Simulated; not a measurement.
# K4ZnP2: a short molecular-dynamics run

Aim: set K4ZnP2 (a database structure, 7 atoms, not relaxed) in motion for 60 steps of 3 fs at constant energy, with velocities drawn for 600 K, and see how temperature, energy and positions respond.

Program: an electronic-structure code. Level of theory: DFT PBEsol, plane waves, PAW, scalar-relativistic, no spin polarisation. These are calculated values, not measurements.

## Step 1: The starting structure

The cell holds 7 atoms (K4P2Zn): a = 9.436 Å, b = 9.436 Å, c = 9.436 Å, α = 35.48°, β = 35.48°, γ = 35.48°.

Structure file:

```
CELL_PARAMETERS angstrom
2.87518 1.65999 8.83298
-2.87518 1.65999 8.83298
0.00000 -3.31997 8.83299
ATOMIC_POSITIONS crystal
Zn 0.00000 0.00000 0.00000
P 0.08450 0.08450 0.08450
P 0.91550 0.91550 0.91550
K 0.38940 0.38940 0.38940
K 0.61060 0.61060 0.61060
K 0.20860 0.20860 0.20860
K 0.79140 0.79140 0.79140
```

## Step 2: Dynamics

input.yaml

```yaml
crystal:
  lattice:
    - [2.87518035, 1.65998784, 8.8329843]
    - [-2.87518035, 1.65998784, 8.8329843]
    - [0.0, -3.3199706, 8.83298526]
  atoms:
    - { symbol: Zn, position: [0.0, 0.0, 0.0] }
    - { symbol: P, position: [0.0845, 0.0845, 0.0845] }
    - { symbol: P, position: [0.9155, 0.9155, 0.9155] }
    - { symbol: K, position: [0.3894, 0.3894, 0.3894] }
    - { symbol: K, position: [0.6106, 0.6106, 0.6106] }
    - { symbol: K, position: [0.2086, 0.2086, 0.2086] }
    - { symbol: K, position: [0.7914, 0.7914, 0.7914] }
kpoints:
  mp_grid: { grid: [3, 3, 3] }
magnetization:
  spin_polarized: false
scf:
  occupations: { method: fermi_dirac, width: 0.05 }
hamiltonian:
  pseudopotentials: { kind: paw }
  xc: pbesol
basis:
  ecutwfc: 420
md:
  timestep: 3.0
  n_steps: 60
  ensemble: nve
  temperature: 600.0
  initial_velocities: maxwell_boltzmann
  seed: 111569
```

Started as:

```sh
$ dft run input.yaml --threads 2 --pin off --max-ram 2560MiB --backend cpu --events-out ev --progress --plain --runs-dir out
```

The program printed:

```text
Warning: md: disabling space-group detection — thermal motion breaks the input geometry's symmetry, so no spatial operation reduces the k-mesh or symmetrises the density; time reversal is kept, so that k and −k are solved as one point where they differ and the mesh holds both, and exact exchange and, on two spinor components, a DFT+U term hold to it where the run has them: on two components no moment then forms, and a state that bears one, which a typed moment (crystal.atoms[].spin; refused beside efield: under a hybrid functional) reaches, can lie lower, under hf by electronvolts; crystal.symmetry.detect: false (a key that needs symmetry detection or time reversal refuses this as the deck is read) with time_reversal: false beside it drops time reversal too
Warning: RAYON_NUM_THREADS=2 ignored (pool sized by the plan → 2); use --threads N
basis.fft_grid_basis auto: the FFT boxes are laid along the combinations [[1, 0, -1], [0, 1, -1], [0, 0, 1]] of the cell's own vectors, 5.750, 5.750 and 9.436 Å long. The dense box has 40×40×64 points. Along the cell's own vectors, as sized, it would have 64×64×64, 2.56 times as many. Of the 12 symmetry operations that the crystal satisfies within crystal.symmetry.tolerance (time reversal apart; of a slab, those that keep its plane) the dense box along the cell's own vectors carries 12, and the one as laid loses 8 of those. basis.fft_grid_basis: typed keeps the cell's own vectors: state it where this run's energies or levels are differenced outside the engine with another run's, or held beside a run that keeps those vectors.
Engine: dft, aarch64-unknown-linux-gnu
Pseudopotentials: kind: paw
Pseudopotential: Zn, paw, valence charge 12, recommended cutoff 420 eV (normal), Zn.paw
Pseudopotential: P, paw, valence charge 5, recommended cutoff 420 eV (normal), P.paw
Pseudopotential: K, paw, valence charge 9, recommended cutoff 420 eV (normal), K.paw
Functional definition: PBEsol
  exchange = pbesol_x
  correlation = pbesol_c
Crystal: 7 atoms, lattice volume = 252.946 Å³
Basis set: ecut = 420 eV, 4967 PW (Γ), FFT grids on a1−a3, a2−a3, a3, exchange–correlation on 80×80×128 points (8 copies of the dense FFT grid, shifted against one another)
Bands: 36, of which v1, the nominal top of the filled ones, is band 29 counted from 1 (28 counted from 0)
Symmetry: 1 space group operations
k-points: 14 of 27 (time reversal used)
Non-local potential: Zn, projectors of the file, l = 0: 2, l = 1: 2, l = 2: 3, l = 3: 1
Non-local potential: P, projectors of the file, l = 0: 2, l = 1: 2, l = 2: 2
Non-local potential: K, projectors of the file, l = 0: 3, l = 1: 2, l = 2: 2
PAW form: soft (Blöchl's): semilocal exchange-correlation on the pseudo side does not see the compensation charge
PAW frozen core: Zn, regenerated for the run's functional, and the local potential with it (the file was generated under x = pbe(κ = 0.804, μ = 0.2195149727645171), c = pbe(β = 0.06672455060314922))
PAW frozen core: P, regenerated for the run's functional, and the local potential with it (the file was generated under x = pbe(κ = 0.804, μ = 0.2195149727645171), c = pbe(β = 0.06672455060314922))
PAW frozen core: K, regenerated for the run's functional, and the local potential with it (the file was generated under x = pbe(κ = 0.804, μ = 0.2195149727645171), c = pbe(β = 0.06672455060314922))
PAW one-centre angular grid: Zn, 590 points (default); XC on 64 Gauss nodes
PAW one-centre angular grid: P, 110 points (default); XC on 64 Gauss nodes
PAW one-centre angular grid: K, 110 points (default); XC on 64 Gauss nodes
Initial density: superposition of atomic densities (neutral atoms: chi_scale 0, normalization atom), corrected by the library's trained network
Initial wavefunctions: pseudopotential atomic-orbital guess
Functional: x = pbesol(κ = 0.804, μ = 0.12345679012345678), c = pbesol(β = 0.046)
SCF iter   1: F=—  HF=-10827.684401 eV  |F-HF|=—  |Δ(HF+E_count)|=         —  Δρ=3.02e-3  dr2=5.20e-2  ethr=1.77e-3  ⟨swp⟩=10.4  Hψ=2779  notcnv=0  defer=3
preconditioner: auto → Resta (q_TF=auto, 2.134 Å⁻¹)  ε∞=2.9  [insulator: Δε(μ)=0.736 eV  Ē_g=12.059 eV  σ=0.050 eV  W_gap=1.00  n_scr=36 (ndim 8)  ℏωp=16.5 eV  f_vac=0.114  D(μ)=0.01/eV (n_scr^D=0)  ε∞_Penn≈2.9]
SCF iter   2: F=—  HF=-10827.668794 eV  |F-HF|=—  |Δ(HF+E_count)|=   1.56e-2  Δρ=9.32e-4  dr2=2.77e-3  ethr=8.96e-5  ⟨swp⟩=2.1  Hψ=809  notcnv=0  defer=24
SCF iter   3: F=—  HF=-10827.668253 eV  |F-HF|=—  |Δ(HF+E_count)|=   5.42e-4  Δρ=3.89e-4  dr2=5.32e-4  ethr=4.78e-6  ⟨swp⟩=3.0  Hψ=833  notcnv=0  defer=24
SCF iter   4: F=—  HF=-10827.668335 eV  |F-HF|=—  |Δ(HF+E_count)|=   8.22e-5  Δρ=2.65e-4  dr2=1.34e-4  ethr=9.17e-7  ⟨swp⟩=2.0  Hψ=653  notcnv=0  defer=24
SCF iter   5: F=—  HF=-10827.668296 eV  |F-HF|=—  |Δ(HF+E_count)|=   3.83e-5  Δρ=7.57e-5  dr2=2.37e-5  ethr=2.31e-7  ⟨swp⟩=2.0  Hψ=664  notcnv=0  defer=24
SCF iter   6: F=—  HF=-10827.668287 eV  |F-HF|=—  |Δ(HF+E_count)|=   9.70e-6  Δρ=2.23e-5  dr2=2.91e-6  ethr=4.09e-8  ⟨swp⟩=2.0  Hψ=638  notcnv=0  defer=24
SCF iter   7: F=—  HF=-10827.668329 eV  |F-HF|=—  |Δ(HF+E_count)|=   4.26e-5  Δρ=7.84e-6  dr2=7.34e-7  ethr=5.01e-9  ⟨swp⟩=3.6  Hψ=916  notcnv=0  defer=24
SCF iter   8: F=—  HF=-10827.668330 eV  |F-HF|=—  |Δ(HF+E_count)|=   3.64e-7  Δρ=3.35e-6  dr2=7.08e-8  ethr=1.26e-9  ⟨swp⟩=2.3  Hψ=640  notcnv=0  defer=24
SCF iter   9: F=—  HF=-10827.668330 eV  |F-HF|=—  |Δ(HF+E_count)|=   6.96e-8  Δρ=8.52e-7  dr2=7.63e-9  ethr=1.22e-10  ⟨swp⟩=2.3  Hψ=826  notcnv=0  defer=24
SCF iter  10: F=-10827.668330 eV  HF=-10827.668330 eV  |F-HF|=1.76e-9  |Δ(HF+E_count)|=   1.27e-9  Δρ=5.28e-7  dr2=2.29e-9  ethr=1.21e-11  ⟨swp⟩=5.0  Hψ=1467  notcnv=0
SCF 1 converged in 10 iterations: F = -10827.668330 eV  dr2 = 2.29e-9
md step     0: t =     0.00 fs  T =   600.0 K  F+E_penalty+E_count = -10827.66832983 eV  E_kin = 0.465336 eV  conserved = -10827.20299384 eV  (10 SCF iters)
Initial density: handed on by an earlier stage of this run
Initial wavefunctions: those handed on with the density
iter 1 solved again at ethr=5.59e-6 eV; its pass at ethr=3.10e-3 eV (dr2=3.24e-3 eV) is discarded
SCF iter   1: F=—  HF=-10827.668387 eV  |F-HF|=—  |Δ(HF+E_count)|=         —  Δρ=7.27e-4  dr2=2.69e-3  ethr=5.59e-6  ⟨swp⟩=2.9  Hψ=3063  notcnv=0
preconditioner: auto → Resta (q_TF=auto, 2.134 Å⁻¹)  ε∞=2.9  [insulator: Δε(μ)=0.802 eV  Ē_g=12.082 eV  σ=0.050 eV  W_gap=1.00  n_scr=36 (ndim 8)  ℏωp=16.5 eV  f_vac=0.105  D(μ)=0.00/eV (n_scr^D=0)  ε∞_Penn≈2.9]
SCF iter   2: F=—  HF=-10827.667755 eV  |F-HF|=—  |Δ(HF+E_count)|=   6.33e-4  Δρ=3.39e-4  dr2=4.55e-4  ethr=4.64e-6  ⟨swp⟩=2.1  Hψ=611  notcnv=0
SCF iter   3: F=—  HF=-10827.667684 eV  |F-HF|=—  |Δ(HF+E_count)|=   7.07e-5  Δρ=1.17e-4  dr2=7.30e-5  ethr=7.84e-7  ⟨swp⟩=2.0  Hψ=669  notcnv=0
SCF iter   4: F=—  HF=-10827.667662 eV  |F-HF|=—  |Δ(HF+E_count)|=   2.17e-5  Δρ=5.74e-5  dr2=1.07e-5  ethr=1.26e-7  ⟨swp⟩=2.0  Hψ=664  notcnv=0
SCF iter   5: F=—  HF=-10827.667662 eV  |F-HF|=—  |Δ(HF+E_count)|=   3.13e-8  Δρ=4.35e-5  dr2=3.33e-6  ethr=1.85e-8  ⟨swp⟩=2.0  Hψ=697  notcnv=0
SCF iter   6: F=—  HF=-10827.667700 eV  |F-HF|=—  |Δ(HF+E_count)|=   3.73e-5  Δρ=9.20e-6  dr2=2.78e-7  ethr=5.74e-9  ⟨swp⟩=2.0  Hψ=699  notcnv=0
SCF iter   7: F=—  HF=-10827.667700 eV  |F-HF|=—  |Δ(HF+E_count)|=   2.89e-7  Δρ=3.61e-6  dr2=9.00e-8  ethr=4.79e-10  ⟨swp⟩=2.7  Hψ=878  notcnv=0
SCF iter   8: F=-10827.667700 eV  HF=-10827.667700 eV  |F-HF|=5.64e-9  |Δ(HF+E_count)|=   2.89e-8  Δρ=9.78e-7  dr2=4.82e-9  ethr=1.21e-11  ⟨swp⟩=4.0  Hψ=1941  notcnv=0
SCF 2 converged in 8 iterations: F = -10827.667700 eV  dr2 = 4.82e-9
md step     1: t =     3.00 fs  T =   599.2 K  F+E_penalty+E_count = -10827.66769985 eV  E_kin = 0.464732 eV  conserved = -10827.20296743 eV  (8 SCF iters)
iter 1 solved again at ethr=5.71e-6 eV; its pass at ethr=3.10e-3 eV (dr2=3.31e-3 eV) is discarded
SCF iter   1: F=—  HF=-10827.662717 eV  |F-HF|=—  |Δ(HF+E_count)|=         —  Δρ=7.25e-4  dr2=2.65e-3  ethr=5.71e-6  ⟨swp⟩=2.4  Hψ=2947  notcnv=0
preconditioner: auto → Resta (q_TF=auto, 2.134 Å⁻¹)  ε∞=2.9  [insulator: Δε(μ)=0.804 eV  Ē_g=12.082 eV  σ=0.050 eV  W_gap=1.00  n_scr=36 (ndim 8)  ℏωp=16.5 eV  f_vac=0.104  D(μ)=0.00/eV (n_scr^D=0)  ε∞_Penn≈2.9]
SCF iter   2: F=—  HF=-10827.662097 eV  |F-HF|=—  |Δ(HF+E_count)|=   6.20e-4  Δρ=3.38e-4  dr2=4.53e-4  ethr=4.57e-6  ⟨swp⟩=2.2  Hψ=653  notcnv=0
SCF iter   3: F=—  HF=-10827.662027 eV  |F-HF|=—  |Δ(HF+E_count)|=   7.01e-5  Δρ=1.14e-4  dr2=6.86e-5  ethr=7.81e-7  ⟨swp⟩=2.1  Hψ=693  notcnv=0
SCF iter   4: F=—  HF=-10827.662006 eV  |F-HF|=—  |Δ(HF+E_count)|=   2.10e-5  Δρ=5.23e-5  dr2=9.85e-6  ethr=1.18e-7  ⟨swp⟩=2.0  Hψ=658  notcnv=0
SCF iter   5: F=—  HF=-10827.662008 eV  |F-HF|=—  |Δ(HF+E_count)|=   1.70e-6  Δρ=4.35e-5  dr2=3.25e-6  ethr=1.70e-8  ⟨swp⟩=2.0  Hψ=686  notcnv=0
SCF iter   6: F=—  HF=-10827.662043 eV  |F-HF|=—  |Δ(HF+E_count)|=   3.51e-5  Δρ=9.42e-6  dr2=2.82e-7  ethr=5.60e-9  ⟨swp⟩=2.0  Hψ=697  notcnv=0
SCF iter   7: F=—  HF=-10827.662043 eV  |F-HF|=—  |Δ(HF+E_count)|=   2.67e-7  Δρ=3.54e-6  dr2=8.05e-8  ethr=4.86e-10  ⟨swp⟩=3.0  Hψ=999  notcnv=0
```

(Part 1 of 2 ends here.)

Run time: the run behind this (7 atoms in its input) took 2.7 min of wall time on 2 threads (processor not recorded). The program was a development build.
